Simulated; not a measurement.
## Structure optimisation: osmium, hcp

These are results of DFT, RPBE, plane waves (420 eV) with PAW, scalar-relativistic, not measurements. The PAW files were generated under PBE, with cores re-solved for the functional.

k-point mesh 13×13×7, Fermi-Dirac smearing 0.1 eV, no spin polarisation. Cell and atoms relax.

Starting structure:

```
Os
1.0
     2.73520    0.00000    0.00000
    -1.36760    2.36875    0.00000
     0.00000    0.00000    4.31900
Os
2
Direct
  0.33333 0.66667 0.25000
  0.66667 0.33333 0.75000
```

What cell does the relaxation end in?

P6_3/mmc with a = 2.765 Å, c = 4.357 Å (c/a = 1.575); 14.43 Å³ per atom against 13.99 at the start (3.1 %).

How much energy does the relaxation gain?

16.7 meV per atom.

Path of the relaxation (the plane waves are chosen anew near the end, which can shift the energy a little):

| step | E − E(final) (meV/atom) | V (Å³/atom) | P (GPa) | max force (eV/Å) |
| --- | --- | --- | --- | --- |
| 0 | 16.68 | 13.991 | 12.60 | 0.000 |
| 1 | 0.52 | 14.482 | -1.38 | 0.000 |
| 2 | 0.25 | 14.432 | -0.08 | 0.000 |
| 3 | 0.25 | 14.429 | 0.00 | 0.000 |
| 4 | 0.00 | 14.429 | -0.03 | 0.000 |

A run of the RPBE relaxation behind this (2 atoms in its input) took 2.1 s of wall time on 4 threads (processor not recorded). The program was a development build.
